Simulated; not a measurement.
NaInP2O7: what each run costs

Cell: 44 atoms, space group P2_1/c, a = 7.500 Å, b = 8.177 Å, c = 9.835 Å, α = 90.00°, β = 112.14°, γ = 90.00°.

All runs are DFT with the program on 4 threads of Arm Neoverse N1 (aarch64; 56 cores open to the job, memory cap 8.0 GiB, no GPU), a shared host.

Problem. Rank the runs by wall time, shortest first.
A. single point at relaxed positions, r2SCAN, 500 eV, 3×3×3 k-points, smearing 0.02 eV
B. relaxation of the ions, PBE, 420 eV, 3×3×3 k-points, smearing 0.02 eV
C. single point, PBE, 420 eV, 3×3×3 k-points, smearing 0.02 eV

Solution. C (81 s, 2.7 GiB), A (2.4 min, 4.1 GiB), B (7.2 min, 2.8 GiB).
